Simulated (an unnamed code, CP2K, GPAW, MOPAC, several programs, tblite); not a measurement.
# What cheap methods get right for InAs, part 2 of 2

Aim: run InAs through methods of unlike cost and see what each gets.

Several programs; a static lattice, no spin polarisation. The steps go on from the part before.

**5. PBE/DZVP (small basis, CP2K 2026.2)**

The COD entry's cell or inner coordinates are ideal or old and differ from later refinements, so a difference from it is no clean test against experiment.

A small atomic basis brings errors of its own in gap and pressure, and the grid adds noise to the pressure.

File run.inp:

```
&GLOBAL
 PROJECT run
 RUN_TYPE ENERGY_FORCE
 PRINT_LEVEL LOW
&END GLOBAL
&FORCE_EVAL
 METHOD QS
 STRESS_TENSOR ANALYTICAL
 &DFT
  BASIS_SET_FILE_NAME BASIS_MOLOPT
  POTENTIAL_FILE_NAME GTH_POTENTIALS
  &QS
   EXTRAPOLATION USE_GUESS
  &END QS
  &MGRID
   CUTOFF 350
   REL_CUTOFF 50
  &END MGRID
  &XC
   &XC_FUNCTIONAL PBE
   &END XC_FUNCTIONAL
  &END XC
  &KPOINTS
   SCHEME MONKHORST-PACK 5 5 5
   SYMMETRY F
   FULL_GRID F
  &END KPOINTS
  &SCF
   ADDED_MOS 8
   EPS_SCF 1e-6
   MAX_SCF 80
   &DIAGONALIZATION
   &END DIAGONALIZATION
   &MIXING
    METHOD BROYDEN_MIXING
    ALPHA 0.3
   &END MIXING
   &SMEAR
    METHOD FERMI_DIRAC
    ELECTRONIC_TEMPERATURE [K] 232
   &END SMEAR
   &PRINT
    &ITERATION_INFO
    &END ITERATION_INFO
   &END PRINT
  &END SCF
  &PRINT
   &BAND_STRUCTURE
    FILE_NAME bands.bs
    ADDED_MOS 6
    &KPOINT_SET
     UNITS B_VECTOR
     SPECIAL_POINT 0.00000000 0.00000000 0.00000000
     NPOINTS 0
    &END KPOINT_SET
    &KPOINT_SET
     UNITS B_VECTOR
     SPECIAL_POINT -0.50000000 -0.50000000 0.00000000
     NPOINTS 0
    &END KPOINT_SET
    &KPOINT_SET
     UNITS B_VECTOR
     SPECIAL_POINT -0.37500000 -0.37500000 0.25000000
     NPOINTS 0
    &END KPOINT_SET
    &KPOINT_SET
     UNITS B_VECTOR
     SPECIAL_POINT -0.37500000 0.00000000 0.37500000
     NPOINTS 0
    &END KPOINT_SET
    &KPOINT_SET
     UNITS B_VECTOR
     SPECIAL_POINT 0.00000000 0.00000000 0.50000000
     NPOINTS 0
    &END KPOINT_SET
    &KPOINT_SET
     UNITS B_VECTOR
     SPECIAL_POINT -0.50000000 -0.25000000 0.25000000
     NPOINTS 0
    &END KPOINT_SET
    &KPOINT_SET
     UNITS B_VECTOR
     SPECIAL_POINT 0.25000000 0.00000000 0.00000000
     NPOINTS 0
    &END KPOINT_SET
    &KPOINT_SET
     UNITS B_VECTOR
     SPECIAL_POINT 0.00000000 0.25000000 0.00000000
     NPOINTS 0
    &END KPOINT_SET
    &KPOINT_SET
     UNITS B_VECTOR
     SPECIAL_POINT 0.00000000 0.00000000 0.25000000
     NPOINTS 0
    &END KPOINT_SET
    &KPOINT_SET
     UNITS B_VECTOR
     SPECIAL_POINT 0.25000000 0.25000000 0.00000000
     NPOINTS 0
    &END KPOINT_SET
    &KPOINT_SET
     UNITS B_VECTOR
     SPECIAL_POINT 0.25000000 0.00000000 0.25000000
     NPOINTS 0
    &END KPOINT_SET
    &KPOINT_SET
     UNITS B_VECTOR
     SPECIAL_POINT 0.00000000 0.25000000 0.25000000
     NPOINTS 0
    &END KPOINT_SET
    &KPOINT_SET
     UNITS B_VECTOR
     SPECIAL_POINT 0.25000000 0.25000000 0.25000000
     NPOINTS 0
    &END KPOINT_SET
   &END BAND_STRUCTURE
  &END PRINT
 &END DFT
 &SUBSYS
  &CELL
   A 4.31984486 0.00000000 0.00000000
   B 2.15992243 3.74109539 0.00000000
   C 2.15992243 1.24703180 3.52713856
  &END CELL
  &COORD
   SCALED
   In -0.00000000 0.00000000 0.00000000
   As 0.25000000 0.25000000 0.25000000
  &END COORD
  &KIND In
   BASIS_SET DZVP-MOLOPT-SR-GTH
   POTENTIAL GTH-PBE
  &END KIND
  &KIND As
   BASIS_SET DZVP-MOLOPT-SR-GTH
   POTENTIAL GTH-PBE
  &END KIND
 &END SUBSYS
 &PRINT
  &STRESS_TENSOR
  &END STRESS_TENSOR
  &FORCES
  &END FORCES
 &END PRINT
&END FORCE_EVAL
```

Command:

```bash
$ cp2k.psmp -i run.inp
```

Output (excerpt; [...] marks lines left out):

```text
[...]
 CP2K| version string:                                       CP2K version 2026.2
[...]
                             - Atoms:                                          2
[...]
                             - Spherical basis functions:                     38
[...]
 Number of electrons:                                                         18
[...]
     1 NoMix/Diag. 0.30E+00     1.16293139       -62.7098986016 -6.27E+01
[...]
    12 Broy./Diag. 0.30E+00     0.00000067       -62.6423602414 -1.13E-06
  *** SCF run converged in    12 steps ***
[...]
  Overlap energy of the core charge distribution:               0.00000000086625
  Self energy of the core charge distribution:               -103.51323037769340
  Core Hamiltonian energy:                                     31.21172234019575
  Hartree energy:                                              18.69653433091040
  Exchange-correlation energy:                                 -9.03736408858329
  Electronic entropic energy:                                  -0.00002244709352
  Fermi energy:                                                 0.15402744458560
  Total energy:                                               -62.64236024139781
  Total energy (extrapolated to T->0):                        -62.64234901785105
[...]
 ENERGY| Total FORCE_EVAL ( QS ) energy [hartree]            -62.642359336177854
 FORCES| Atomic forces [hartree/bohr]
 FORCES|   Atom     x               y               z               |f|
 FORCES|      1 -2.84874688E-09 -2.12951116E-09  1.14028054E-08   1.19446284E-08
 FORCES|      2  2.70057193E-09  2.04403622E-09 -1.14640845E-08   1.19539285E-08
 FORCES| Sum    -1.48174953E-10 -8.54749458E-11 -6.12791433E-11
 FORCES| Total atomic force                                       1.81705576E-10
 STRESS| Analytical stress tensor [bar]
 STRESS|                        x                   y                   z
 STRESS|      x        2.86428113664E+04  -1.65196327833E-01  -1.16811441017E-01
 STRESS|      y       -1.65196327833E-01   2.86430004164E+04  -6.48404584226E-02
 STRESS|      z       -1.16811441017E-01  -6.48404584226E-02   2.86430374641E+04
 STRESS| 1/3 Trace                                             2.86429497490E+04
 STRESS| Determinant                                           2.34992078812E+13
[...]
```

No gap; pressure 2.9 GPa.

Further single points at scaled volumes (the reference cell, shape and fractional coordinates held; logs not shown):

| volume (Å³/atom) | energy (meV/atom, from the lowest) |
| --- | --- |
| 25.08 | 171.5 |
| 26.79 | 65.5 |
| 28.50 | 12.9 |
| 30.21 | 0.0 |
| 31.92 | 15.6 |

A third-order Birch-Murnaghan fit gives V₀ = 30.05 Å³ an atom and B₀ = 49 GPa, with shape and fractional coordinates held.

**6. PBE/single-zeta (small basis, GPAW 26.7.0)**

File run.py:

```python
import json
from ase import Atoms
from gpaw import GPAW, PW, FermiDirac

atoms = Atoms(['In', 'As'],
              cell=[[0.0, 3.054592, 3.054592], [3.054592, 0.0, 3.054592], [3.054592, 3.054592, 0.0]],
              scaled_positions=[[-0.0, 0.0, 0.0], [0.25, 0.25, 0.25]],
              pbc=True)
calc = GPAW(mode='lcao', basis='sz(dzp)', h=0.2, xc='PBE', kpts={'size': (6, 6, 6), 'gamma': True},
            occupations=FermiDirac(0.02), maxiter=100, legacy_gpaw=True, txt='gpaw.txt')
atoms.calc = calc
res = {'energy': atoms.get_potential_energy(force_consistent=True)}
res['electrons'] = calc.get_number_of_electrons()
res['k'] = calc.get_ibz_k_points().tolist()
res['levels'] = [calc.get_eigenvalues(kpt=i).tolist() for i in range(len(res['k']))]
points = [[0.0, 0.0, 0.0], [-0.5, -0.5, 0.0], [-0.375, -0.375, 0.25], [-0.375, 0.0, 0.375], [0.0, 0.0, 0.5], [-0.5, -0.25, 0.25]]
bands = calc.fixed_density(kpts=points, symmetry='off', txt='bands.txt')
res['points'] = [bands.get_eigenvalues(kpt=i).tolist() for i in range(len(points))]
json.dump(res, open('results.json', 'w'))
print('free energy (eV):', round(res['energy'], 5))
```

Command:

```bash
$ python run.py
```

Output (excerpt; [...] marks lines left out):

```text
[...]
    cutoffs:
[...]
  Total Charge: 0.000000
[...]
Number of atoms: 2
[...]
Number of bands in calculation: 13
Number of valence electrons: 18
[...]
iter:   1    -6.507310        c
[...]
iter:   7    -6.435507c       c -4.16c
Converged after 7 iterations.
Dipole moment: (-5.131412, -5.131412, -5.131412) |e|*Ang
Energy contributions relative to reference atoms: (reference = -221478.393260)
Kinetic:        +47.461910
Potential:      -43.051373
External:        +0.000000
XC:             -11.121720
Entropy (-ST):   -0.000354
Local:           +0.275852
SIC:             +0.000000
--------------------------
Free energy:     -6.435684
Extrapolated:    -6.435507
[...]
 Kpt  Band  Eigenvalues  Occupancy
  0     7      4.46629    1.33667
  0     8      4.46629    1.33667
  0     9      4.46674    1.32667
  0    10      8.90167    0.00000
  1     7      3.67019    2.00000
  1     8      3.67021    2.00000
  1     9      6.67012    0.00000
  1    10      7.90198    0.00000
Fermi level: 4.48030
No gap
No difference between direct/indirect transitions
free energy (eV): -6.43568
```

No gap.

**7. PBE (plane waves, the unnamed code)**

File input.yaml:

```yaml
crystal:
  lattice:
    - [0.0, 3.0545915933, 3.0545915933]
    - [3.0545915933, 0.0, 3.0545915933]
    - [3.0545915933, 3.0545915933, 0.0]
  atoms:
    - { symbol: In, position: [0.0, 0.0, 0.0] }
    - { symbol: As, position: [0.25, 0.25, 0.25] }
kpoints:
  mp_grid: { grid: [8, 8, 8] }
  band_path:
    path:
      - [0.0, 0.0, 0.0]
      - [-0.5, -0.5, 0.0]
      - [-0.375, -0.375, 0.25]
      - [-0.375, 0.0, 0.375]
      - [0.0, 0.0, 0.5]
      - [-0.5, -0.25, 0.25]
    npoints: 1
hamiltonian:
  xc: pbe
scf:
  occupations: { method: fermi_dirac, width: 0.02 }
  n_extra_bands: 4
output:
  forces: true
  stress: true
  eigenvalues: true
```

Command:

```bash
$ dft run input.yaml --threads 2 --pin off --max-ram 2764MiB --backend cpu --events-out ev --progress --plain --runs-dir out
```

Output (excerpt; [...] marks lines left out):

```text
Warning: RAYON_NUM_THREADS=2 ignored (pool sized by the plan → 2); use --threads N
scf.n_extra_bands = 4 over 14 filled bands (N_el = 28.0): the run solves 18 bands
[...]
Pseudopotentials: kind: paw
Pseudopotential: In, paw, valence charge 13, recommended cutoff 420 eV (normal), In.paw
Pseudopotential: As, paw, valence charge 15, recommended cutoff 420 eV (normal), As.paw
Functional definition: PBE
[...]
Crystal: 2 atoms, lattice volume = 57.002 Å³
Basis set: ecut = 420 eV, 1139 PW (Γ), exchange–correlation on 60×60×60 points (8 copies of the dense FFT grid, shifted against one another)
Bands: 18, of which v1, the nominal top of the filled ones, is band 14 counted from 1 (13 counted from 0)
Symmetry: 24 space group operations
Space group: F-43m (ITA 216), of the structure as read, at distance tolerance 3.8e-5 Å
k-points: 29 of 512 (time reversal used)
[...]
SCF iter   6: F=-10454.452507 eV  HF=-10454.452507 eV  |F-HF|=1.47e-9  |Δ(HF+E_count)|=   4.65e-8  Δρ=4.60e-6  dr2=1.01e-8  ethr=3.57e-10  ⟨swp⟩=6.3  Hψ=2479  notcnv=0
[...]
NSCF: frozen V_eff on 6 k-points
SCF converged after 6 iterations
Free energy (F): -10454.452507 eV
[...]
E sigma→0 (E₀):  -10454.452432 eV
Entropy (-TS):   -0.000150 eV (-0.075 meV/atom)
Fermi energy:    7.457967 eV
[...]
--- Forces (eV/Å), atoms counted from 1 ---
  atom   1  In     0.00000000    -0.00000000     0.00000000
  atom   2  As    -0.00000000     0.00000000     0.00000000
[...]
--- Stress (GPa, compression-positive) ---
        2.015616       0.000000      -0.000000
        0.000000       2.015616       0.000000
       -0.000000       0.000000       2.015616
  P = ⅓ Tr σ = 2.0156 GPa (20.156 kbar)
--- Band table (eV; the first three rows and the last of 29) ---
  k-point 0: bands = ["-27.4909", "-27.4909", "-27.4909", "-27.4839", "-27.4839", "-6.8836", "-6.8836", "-6.8836", "-6.7702", "-6.7702", "-4.2255", "7.0896", "7.4441", "7.4441", "7.4441", "11.3466", "11.3466", "11.3466"]
[...]
```

Wall time 2.1 s (2 threads of Arm Neoverse V1, shared host); peak memory 0.33 GiB.

No gap; pressure 2.0 GPa.

An earlier relaxation at this level, not shown, gives 29.63 Å³ an atom.

Further single points at scaled volumes (its own cell, shape and fractional coordinates held; logs not shown):

```csv
volume (Å³/atom),"energy (meV/atom, from the lowest)"
27.85,18.2
28.74,4.3
29.63,0.0
30.52,3.8
31.41,14.4
```

A third-order Birch-Murnaghan fit gives V₀ = 29.63 Å³ an atom and B₀ = 48 GPa, with shape and fractional coordinates held.

**8. r2SCAN (plane waves, the unnamed code)**

input.yaml: that of step 7 with these lines changed.

```diff
@@ -20,3 +20,3 @@
 hamiltonian:
-  xc: pbe
+  xc: r2scan
 scf:
```

Command:

```bash
$ dft run input.yaml --threads 2 --pin off --max-ram 2764MiB --backend cpu --events-out ev --progress --plain --runs-dir out
```

Output (excerpt; [...] marks lines left out):

```text
Warning: RAYON_NUM_THREADS=2 ignored (pool sized by the plan → 2); use --threads N
scf.n_extra_bands = 4 over 14 filled bands (N_el = 28.0): the run solves 18 bands
[...]
[... 1 set-up line as earlier in the session ...]
Pseudopotential: In, paw, valence charge 13, recommended cutoff 500 eV (meta_gga), In.paw
Pseudopotential: As, paw, valence charge 15, recommended cutoff 500 eV (meta_gga), As.paw
Functional definition: r2SCAN
[...]
Crystal: 2 atoms, lattice volume = 57.002 Å³
Basis set: ecut = 500 eV, 1459 PW (Γ), exchange–correlation on 128×128×128 points (64 copies of the dense FFT grid, shifted against one another)
Bands: 18, of which v1, the nominal top of the filled ones, is band 14 counted from 1 (13 counted from 0)
[... 2 set-up lines as earlier in the session ...]
k-points: 29 of 512 (time reversal used)
[...]
SCF iter   6: F=-10477.176322 eV  HF=-10477.176322 eV  |F-HF|=3.77e-8  |Δ(HF+E_count)|=   2.07e-6  Δρ=1.17e-5  dr2=3.53e-8  dr2_τ=2.33e-9  ethr=3.57e-10  ⟨swp⟩=7.0  Hψ=2565  notcnv=0
[...]
NSCF: frozen V_eff on 6 k-points
SCF converged after 6 iterations
Free energy (F): -10477.176322 eV
[...]
E sigma→0 (E₀):  -10477.176274 eV
Entropy (-TS):   -0.000095 eV (-0.048 meV/atom)
Fermi energy:    7.262694 eV
[...]
--- Forces (eV/Å), atoms counted from 1 ---
  atom   1  In     0.00000000    -0.00000000     0.00000000
  atom   2  As    -0.00000000     0.00000000    -0.00000000
[...]
--- Stress (GPa, compression-positive) ---
       -0.012566       0.000000      -0.000000
        0.000000      -0.012566       0.000000
       -0.000000       0.000000      -0.012566
  P = ⅓ Tr σ = -0.0126 GPa (-0.126 kbar)
--- Band table (eV; the first three rows and the last of 29) ---
  k-point 0: bands = ["-28.3474", "-28.3474", "-28.3474", "-28.3383", "-28.3383", "-7.6272", "-7.6272", "-7.6272", "-7.5022", "-7.5022", "-4.8855", "7.2095", "7.2095", "7.2095", "7.2909", "11.4729", "11.4729", "11.4729"]
[...]
```

Run time: 5.2 s. Hardware: 2 threads of Arm Neoverse V1, shared host; peak memory 0.47 GiB.

Gap 0.08 eV; pressure 0.0 GPa.

An earlier relaxation at this level, not shown, gives 28.50 Å³ an atom.

Further single points at scaled volumes (its own cell, shape and fractional coordinates held; logs not shown):

```
volume (Å³/atom)  energy (meV/atom, from the lowest)
           26.79                                20.4
           27.65                                 4.7
           28.50                                 0.0
           29.36                                 4.1
           30.21                                15.7
```

A third-order Birch-Murnaghan fit gives V₀ = 28.51 Å³ an atom and B₀ = 56 GPa, with shape and fractional coordinates held.

**9. GFN1-xTB (tblite): no result**

File run.py:

```python
import json
from ase import Atoms
from ase.build import make_supercell
from ase.units import Bohr, GPa, Hartree
from tblite.interface import Calculator

atoms = Atoms(['In', 'As'],
              cell=[[0.0, 3.054592, 3.054592], [3.054592, 0.0, 3.054592], [3.054592, 3.054592, 0.0]],
              scaled_positions=[[-0.0, 0.0, 0.0], [0.25, 0.25, 0.25]],
              pbc=True)
cluster = make_supercell(atoms, [[-2, 2, 2], [-2, -2, 2], [2, -2, 2]])
calc = Calculator('GFN1-xTB', cluster.numbers, cluster.positions / Bohr, lattice=cluster.cell[:] / Bohr, periodic=cluster.pbc)
calc.set('temperature', 0.02 / Hartree)
calc.set('max-iter', 150)
res = calc.singlepoint()
levels = res.get('orbital-energies') * Hartree
nv = round(res.get('orbital-occupations').sum() / 2)
cells = len(cluster) // len(atoms)
out = {'energy_per_cell': res.get('energy') * Hartree / cells, 'homo': levels[nv - 1], 'lumo': levels[nv],
       'stress': (-res.get('virial') * Hartree / cluster.get_volume() / GPa).tolist(), 'charges': res.get('charges')[:len(atoms)].tolist(), 'electrons': 2 * nv / cells}
json.dump(out, open('results.json', 'w'))
for key, value in out.items():
    print(key, value)
```

Command:

```bash
$ python run.py
```

Output:

```text
[... start of the log left out ...]
------------------------------------------------------------
  cycle        total energy    energy error   density error
------------------------------------------------------------
      1    -0.1027098693158   0.0000000E+00             NaN
------------------------------------------------------------

tblite.exceptions.TBLiteRuntimeError: (sygvd) failed to solve eigenvalue problem. info=171
```

The program failed.

**10. The ladder**

Run the same way but not shown above: PBE/SZV, coarse PBE.

Gap and time are those of the single point on the reference cell; the volume comes from each method's relaxation, or else from its energy curve; the modulus is at fixed shape. Times are rough (shared host).

```csv
method,kind,gap (eV),volume (Å³/atom),B₀ (GPa),atoms computed,CPU time
PM6,semi-empirical,4.40,–,–,64,–
PM7,semi-empirical,5.72,27.80,86,64,–
GFN2-xTB (tblite),tight binding,0.00,–,–,64,–
PBE/DZVP,small basis,0.00,30.05,49,2,–
PBE/single-zeta,small basis,0.00,–,–,2,–
PBE/SZV,small basis,0.00,30.96,49,2,–
coarse PBE,low cutoff and mesh,0.00,–,–,2,1 s
PBE,plane waves,0.00,29.63,48,2,3.9 s
r2SCAN,plane waves,0.08,28.50,56,2,10 s
```

**11. Results**

The summary covers parts 1 to 2.

```
                                               quantity                                                                                                  value
                                                 r2SCAN                                                                  gap 0.08 eV, 28.50 Å³/atom, B₀ 56 GPa
         gap: nearest and farthest of the other methods  GFN2-xTB (tblite), PBE/DZVP, PBE/single-zeta, PBE/SZV, coarse PBE (about 0.08 eV off); PM7 (+5.64 eV)
      volume: nearest and farthest of the other methods                                                                         PM7 (-2.5 %), PBE/SZV (+8.6 %)
bulk modulus: nearest and farthest of the other methods                                                        PBE/DZVP, PBE/SZV (about 13 % off); PM7 (+54 %)
```

**Reading.** For the gap (full PBE left aside), GFN2-xTB (tblite), PBE/DZVP, PBE/single-zeta, PBE/SZV, coarse PBE tie for nearest to r2SCAN, all without the gap that it finds; PM7 is farthest. Among the 3 methods compared for the volume (full PBE left aside), PM7 is nearest to r2SCAN and PBE/SZV farthest. For the bulk modulus (full PBE left aside), PBE/DZVP, PBE/SZV tie for nearest to r2SCAN; PM7 is farthest. A minimal basis or a coarse cutoff and mesh shifts results by its own error, so closeness to r2SCAN can be chance. Cluster runs see only the k-points that fold onto the zone centre, so their gaps can miss the band edges. No volume is given for PM6, GFN2-xTB (tblite), PBE/single-zeta, coarse PBE, which can hide a larger miss. r2SCAN is a yardstick, not the truth. Spin-orbit coupling is left out throughout, and with elements this heavy it can close so small a gap. Measured gap of InAs: 0.418 eV (direct; 4.2 K; a printed reference work, data compilation). This calculation gives 0.08 eV (-0.34 eV). That value is r2SCAN's. Of all methods here r2SCAN lies nearest to the measured gap (0.08 eV).
